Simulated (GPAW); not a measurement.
Write an ASE script for GPAW 26.7.0 that does the following.

```
Task                         : phonons
Functional                   : WC
Potentials or basis          : PAW data sets generated in the run's folder for this functional
Cutoff                       : 680 eV
Basis                        : pw
k mesh                       : 8 × 8 × 8
Occupations                  : fermi-dirac, width 0.05 eV
Spin                         : no spin polarisation
random start of the orbitals : yes
Maxiter                      : 100
Convergence                  : density=1e-06 eigenstates=1e-09
Supercell                    : 1 × 1 × 1
Supercell k mesh             : 8 × 8 × 8
Displacement                 : 0.03
Relaxed first                : ions
```

The structure of LiBr lies in POSCAR:

```
LiBr
1.0
    0.0000000000      2.7506500000      2.7506500000
    2.7506500000      0.0000000000      2.7506500000
    2.7506500000      2.7506500000      0.0000000000
Br Li
1 1
Direct
    0.5000000000      0.5000000000      0.5000000000
    0.0000000000      0.0000000000      0.0000000000
```

One way to write it, as run:

run.py

```python
import json
import numpy as np
from ase import Atoms
from ase.constraints import FixSymmetry
from ase.io import read, write
from ase.optimize import BFGS
from phonopy import Phonopy
from phonopy.structure.atoms import PhonopyAtoms
from gpaw import GPAW, PW, setup_paths

setup_paths.insert(0, '.')

atoms = read('POSCAR')

calc = GPAW(mode=PW(680),
            xc='WC',
            kpts={'size': (8, 8, 8), 'gamma': True},
            occupations={'name': 'fermi-dirac', 'width': 0.05},
            nbands=15,
            convergence={'density': 1e-06, 'eigenstates': 1e-09},
            random=True,
            maxiter=100,
            txt='gpaw.txt')
atoms.calc = calc
atoms.set_constraint(FixSymmetry(atoms))
BFGS(atoms, trajectory='relax.traj', logfile='-').run(fmax=0.005, steps=40)
atoms.set_constraint()
energy = atoms.get_potential_energy()
forces = atoms.get_forces()
stress = atoms.get_stress()
calc.write('gs.gpw')
write('result.traj', atoms)
print('Cell:', atoms.cell.cellpar().round(4))
print(atoms.get_scaled_positions().round(5))

def force_constants(scale):
    unit = PhonopyAtoms(symbols=atoms.get_chemical_symbols(), cell=atoms.cell[:] * scale**(1 / 3),
                        scaled_positions=atoms.get_scaled_positions())
    ph = Phonopy(unit, supercell_matrix=np.diag([1, 1, 1]), primitive_matrix=np.eye(3), symprec=1e-4)
    ph.generate_displacements(distance=0.03)
    forces = []
    for i, sc in enumerate(ph.supercells_with_displacements):
        a = Atoms(sc.symbols, cell=sc.cell, scaled_positions=sc.scaled_positions, pbc=True)
        c = GPAW(mode=PW(680),
                 xc='WC',
                 kpts={'size': (8, 8, 8), 'gamma': True},
                 occupations={'name': 'fermi-dirac', 'width': 0.05},
                 nbands=15,
                 convergence={'density': 1e-06, 'eigenstates': 1e-09},
                 random=True,
                 maxiter=100,
                 txt=f'disp-{scale:.3f}-{i:02d}.txt')
        a.calc = c
        f = a.get_forces()
        forces.append(f - f.mean(axis=0))
        print(f'displacement {i}: drift', f.mean(axis=0).round(5), flush=True)
    ph.forces = forces
    ph.produce_force_constants()
    ph.symmetrize_force_constants()
    return ph

qpoints = [[0.0, 0.0, 0.0]]
results = {}
for scale in [1.0]:
    ph = force_constants(scale)
    ph.run_qpoints(qpoints)
    nu = ph.qpoints.frequencies * 33.35641  # THz to cm^-1
    results[f'{scale:.3f}'] = nu.tolist()
    for qp, f in zip(qpoints, nu):
        print(scale, np.round(qp, 4), f.round(2))
json.dump(results, open('phonons.json', 'w'))
```

Potentials or basis: PAW data sets generated in the run's folder for this functional, pw.

Command:

```sh
$ gpaw-setup -f WC Br Li
$ OMP_NUM_THREADS=1 python run.py
```

It gave:

```json
{"Pressure after relaxing": "-1.1 GPa", "Band gap on the k mesh": "4.75 eV, direct", "Highest phonon frequency at Γ, LO-TO splitting left out": "158 cm⁻¹"}
```

Caveat: the cutoff is short for stress and forces, so pressures can be off by a GPa or more; the LO-TO splitting is left out.

It took 120 s on 1 thread of Intel(R) Xeon(R) CPU @ 2.60GHz (Ice Lake), with other jobs on the host, peak memory 0.35 GiB.
